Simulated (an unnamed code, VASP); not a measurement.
CdI2: VASP beside the unnamed code

File INCAR:

```
SYSTEM = CdI2
  PREC = Accurate
  ENCUT = 520
  EDIFF = 1E-6
  ISMEAR = -1
  SIGMA = 0.1
  LREAL = .FALSE.
  LASPH = .TRUE.
  NELM = 80
  ALGO = Normal
  ISIF = 2
  LWAVE = .FALSE.
  LCHARG = .FALSE.
  GGA = PE
  IVDW = 13
  NBANDS = 20
```

Contents of CdI2.cif:

```cif
data_CdI2
_cell_length_a 4.24400000
_cell_length_b 4.24400000
_cell_length_c 6.85900000
_cell_angle_alpha 90.00000000
_cell_angle_beta 90.00000000
_cell_angle_gamma 120.00000000
_space_group_name_H-M_alt 'P-3m1'
_space_group_name_Hall '-P 3 2"'
_space_group_IT_number 164
loop_
_space_group_symop_operation_xyz
'x,y,z'
'-x,-y,-z'
'-y,x-y,z'
'y,-x+y,-z'
'-x+y,-x,z'
'x-y,x,-z'
'y,x,-z'
'-y,-x,z'
'x-y,-y,-z'
'-x+y,y,z'
'-x,-x+y,-z'
'x,x-y,z'
loop_
_atom_site_label
_atom_site_type_symbol
_atom_site_symmetry_multiplicity
_atom_site_Wyckoff_symbol
_atom_site_fract_x
_atom_site_fract_y
_atom_site_fract_z
_atom_site_occupancy
I1 I 2 d 0.6666666667 0.3333333333 0.7508000000 1
Cd1 Cd 1 a 0.0000000000 0.0000000000 0.0000000000 1
```

Contents of KPOINTS:

```
Automatic mesh
0
G
  7 7 4
  0 0 0
```

POSCAR

```
I  Cd
 1.0000000000000000
     4.2439999999999998    0.0000000000000000    0.0000000000000000
    -2.1219999999999990    3.6754118136611575    0.0000000000000000
     0.0000000000000000    0.0000000000000000    6.8590000000000000
 I   Cd 
   2   1
Cartesian
  2.1220000002122004  1.2251372710978721  5.1497372000000006
 -0.0000000002121994  2.4502745425632857  1.7092627999999999
  0.0000000000000000  0.0000000000000000  0.0000000000000000
```

File KPOINTS_OPT:

```
path GMKGALHA,LM,KH
20
line-mode
reciprocal
 0.0000000000  0.0000000000  0.0000000000  G
 0.5000000000  0.0000000000  0.0000000000  M

 0.5000000000  0.0000000000  0.0000000000  M
 0.3333333333  0.3333333333  0.0000000000  K

 0.3333333333  0.3333333333  0.0000000000  K
 0.0000000000  0.0000000000  0.0000000000  G

 0.0000000000  0.0000000000  0.0000000000  G
 0.0000000000  0.0000000000  0.5000000000  A

 0.0000000000  0.0000000000  0.5000000000  A
 0.5000000000  0.0000000000  0.5000000000  L

 0.5000000000  0.0000000000  0.5000000000  L
 0.3333333333  0.3333333333  0.5000000000  H

 0.3333333333  0.3333333333  0.5000000000  H
 0.0000000000  0.0000000000  0.5000000000  A

 0.5000000000  0.0000000000  0.5000000000  L
 0.5000000000  0.0000000000  0.0000000000  M

 0.3333333333  0.3333333333  0.0000000000  K
 0.3333333333  0.3333333333  0.5000000000  H
```

input.yaml

```yaml
crystal:
  lattice:
    - [4.244, 0.0, 0.0]
    - [-2.122, 3.6754118137, 0.0]
    - [0.0, 0.0, 6.859]
  atoms:
    - { symbol: I, position: [0.6666666667, 0.3333333333, 0.7508] }
    - { symbol: I, position: [0.3333333333, 0.6666666667, 0.2492] }
    - { symbol: Cd, position: [0.0, 0.0, 0.0] }
hamiltonian:
  xc: pbe
  pseudopotentials: { kind: paw }
  dispersion: d4
kpoints:
  mp_grid: { grid: [7, 7, 4] }
  band_path:
    path:
      - [[0.0, 0.0, 0.0], [0.5, 0.0, 0.0], [0.3333333333, 0.3333333333, 0.0], [0.0, 0.0, 0.0], [0.0, 0.0, 0.5], [0.5, 0.0, 0.5], [0.3333333333, 0.3333333333, 0.5], [0.0, 0.0, 0.5]]
      - [[0.5, 0.0, 0.5], [0.5, 0.0, 0.0]]
      - [[0.3333333333, 0.3333333333, 0.0], [0.3333333333, 0.3333333333, 0.5]]
    npoints: 14
scf:
  occupations: { method: fermi_dirac, width: 0.1 }
  n_extra_bands: 7
output:
  forces: true
  stress: true
  eigenvalues: true
  fatbands: false
```

Alike in both runs: task band structure; functional PBE; dispersion D4; k mesh 7 × 7 × 4; occupations fermi-dirac, width 0.1 eV; no spin polarisation.

```csv
,VASP,unnamed code
version,VASP 6.6.1,unnamed code
potentials or method,"VASP PAW PBE potentials, release 64 (I, Cd)",unnamed-code PAW
plane-wave cutoff (eV),520,420
valence electrons in the cell,26,54
```

The unnamed code gave:

* gap on the k mesh at the Fermi level (eV): 2.42
* least direct gap on the mesh (eV): 2.63
* gap along the band path (eV): 2.40
* pressure (GPa): 0.2
* largest component of the traceless stress (GPa): 0.09
* rms of the force components (eV/Å): 0.056
* dispersion energy (meV/atom): -356.3

Q: Which values does VASP return?

A: gap on the k mesh at the Fermi level (eV): 2.41; least direct gap on the mesh (eV): 2.61; gap along the band path (eV): 2.38; pressure (GPa): 0.4; largest component of the traceless stress (GPa): 0.08; rms of the force components (eV/Å): 0.066; dispersion energy (meV/atom): -356.1.

Atom by atom the forces differ by 0.010 eV/Å (rms over components). The functional is the same, so the differences come from potentials, cutoffs and numerics. The two sets of potentials don't hold the same shells in valence.

Caveats: spin-orbit coupling is left out, which moves the levels of the heavy elements.

Run times:

|  | VASP | unnamed code |
| --- | --- | --- |
| wall time | not given | 3.8 s |
| run on | 1 core | 2 threads |
| processor | Intel Xeon Platinum 8488C (Sapphire Rapids) | Intel Xeon 6975P-C (Granite Rapids) |
| launch command | `mpirun -np 1 vasp_std > vasp.out` | `dft run input.yaml --threads 2 --pin off --max-ram 5632MiB --backend cpu --events-out ev --progress --plain --runs-dir out` |

Each run was timed once on a host shared with other jobs, which can slow it. A run may also have computed things that aren't shown. The unnamed code was a development build.
